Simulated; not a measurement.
PbS: stiffness from a series of strains

```xyz
4
Lattice="2.9405 -2.9000 0.0000 2.9405 2.9000 0.0000 -1.0800 0.0000 11.7093" Properties=species:S:1:pos:R:3 pbc="T T T"
Pb    3.8740    0.0000    7.4516
Pb    0.9270    0.0000    4.2577
S     0.9319    0.0000    7.0092
S     3.8690    0.0000    4.7001
```

Atoms are numbered in the order listed.

The cell is COD entry 2106944, as deposited and not checked against the literature; nothing was relaxed.

Spin–orbit coupling is left out, though it moves levels of the heavy atoms by tenths of an eV or more.

Computed with DFT, PBEsol, all-electron LAPW, scalar-relativistic.

Sampling and basis: a Γ-centred 7×7×3 k mesh, Fermi–Dirac smearing of 0.01 eV, basis error target 0.5 meV/atom, no spin polarisation.

The strain is applied along the Cartesian axes of the cell as listed (the other components stay zero). Fractional coordinates are held (clamped ions).

σ is the change of stress from the unstrained cell, whose pressure is -1.07 GPa (positive in compression); in σ tension is positive, so slopes are stress–strain coefficients at that pressure.

Only quantities that a quadratic follows smoothly over the whole series are listed; rougher ones are left out.

```tsv
εxx = εyy	σzz (GPa)	σxx (GPa)
-0.0300	-0.70	-2.57
-0.0200	-0.44	-1.61
-0.0100	-0.20	-0.76
0.0000	0.00	0.00
0.0200	0.34	1.25
0.0300	0.49	1.76
```

Q: Fit the series and read off the stiffness at zero strain.

A: Least-squares fits y = p0 + p1 x + p2 x² to the rows give σzz (GPa): p1 = 19.7, p2 = -120; σxx (GPa): p1 = 72, p2 = -450. So C13 + C23 = 20 GPa and C11 + C12 = 72 GPa, for these axes.

Q: One run, at εxx = εyy = 0.0100, is withheld. Predict its row.

A: The fits give 0.19, 0.68; the run gave 0.18, 0.67.

Run times: 7 timed runs behind this (inputs of 4 atoms) took 1.8 to 6.1 min of wall time each (median 2 min), on one thread of Arm Neoverse V1 or Arm Neoverse V2. Launch command: `dft run input.yaml --threads 1 --pin off --max-ram 6144MiB --backend cpu --events-out ev --progress --plain --runs-dir out`. The hosts were shared with other jobs. The program was a development build.
